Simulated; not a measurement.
Runs of the program on CaCl2. The structure is tetragonal, space group P4_2/mnm (No. 136). Conventional cell: a = 6.405 Å, b = 6.405 Å, c = 4.184 Å, α = 90.00°, β = 90.00°, γ = 90.00°. Ca (site symmetry mmm) has 6 Cl at 2.75 Å as nearest neighbours. Cl (site symmetry m2m) has 3 Ca at 2.75 Å as nearest neighbours. The cell comes from a database or a generator and needn't be the stable form of this composition.

```csv
task,level,cell,k mesh,cutoff (eV),smearing,points for each segment of the path,level,run kind,N empty bands,ecut chi,mesh quality,gap on the mesh (eV),pressure (GPa),relaxed volume (Å³/atom),largest force (eV/Å)
band structure,LDA,as given,4 × 4 × 7,420,fermi-dirac 0.05 eV,14,-,-,-,-,not flagged,5.05,-2.9,-,0.08
band structure,PBEsol,as given,4 × 4 × 7,420,fermi-dirac 0.05 eV,14,-,-,-,-,not flagged,5.23,-1.1,-,(a)
band structure,LDA,as given,4 × 4 × 6,420,fixed,-,lda,scf,-,-,not flagged,5.05,-2.9,-,0.08
relaxation of cell and atoms,LDA,relaxed,4 × 4 × 7,420,fermi-dirac 0.05 eV,-,-,-,-,-,not flagged,5.06,0.0,26.37,-
relaxation of cell and atoms,PBEsol,relaxed,4 × 4 × 7,420,fermi-dirac 0.05 eV,-,-,-,-,-,not flagged,(b),0.0,27.73,-
band structure,r2SCAN,as given,4 × 4 × 7,500,fermi-dirac 0.05 eV,14,-,-,-,-,not flagged,5.92,-0.2,-,-
relaxation of cell and atoms,r2SCAN,relaxed,4 × 4 × 7,500,fermi-dirac 0.05 eV,-,-,-,-,-,not flagged,5.92,0.0,28.45,-
band structure,HSE06,as given,4 × 4 × 4,420,fixed,-,hse06,scf,-,-,not flagged,6.87,-,-,0.02
band structure,r2SCAN,as given,4 × 4 × 6,500,fixed,-,r2scan,scf,-,-,not flagged,5.92,-0.2,-,-
band structure,PBE0,as given,4 × 4 × 4,420,fixed,-,pbe0,scf,-,-,not flagged,7.61,-,-,0.02
```

Alike in all rows: potentials or basis built-in PAW; no spin polarisation.

Problem. Estimate the missing entries.

Solution. (a) 0.05; (b) 5.24.

Caveats: the PAW data sets come from PBE, with cores solved anew for the run's functional, which leaves a small shift of forces and pressure; odd divisions of the mesh miss points on the zone boundary, where band edges often lie, so the gap on the mesh can be too wide (some runs); the plane-wave basis is chosen anew once the cell has moved, so the energies of steps on either side of that aren't comparable (some runs).

A k mesh can miss the band edges.

Not every run made on this cell is shown here.

Time and hardware: 10 timed runs behind this (inputs of 6 atoms) took 3.2 to 92 s of wall time each (median 55 s), on 2 threads of AMD EPYC 7R13 (Zen 3) or Intel Xeon at 2.5 GHz (Skylake/Cascade Lake), plus one NVIDIA H100 GPU for 2 of the runs. Of these: LDA band structure (2 runs), 3.2 to 56 s each on 2 threads; HSE06 band structure, 43 s on one NVIDIA H100 GPU, with 2 threads; r2SCAN band structure (2 runs), 5.8 to 92 s each on 2 threads; PBEsol cell relaxation, 54 s on 2 threads; LDA cell relaxation, 66 s on 2 threads; r2SCAN cell relaxation, 76 s on 2 threads. This isn't a like-for-like benchmark. The hosts were shared, and the program was a development build.
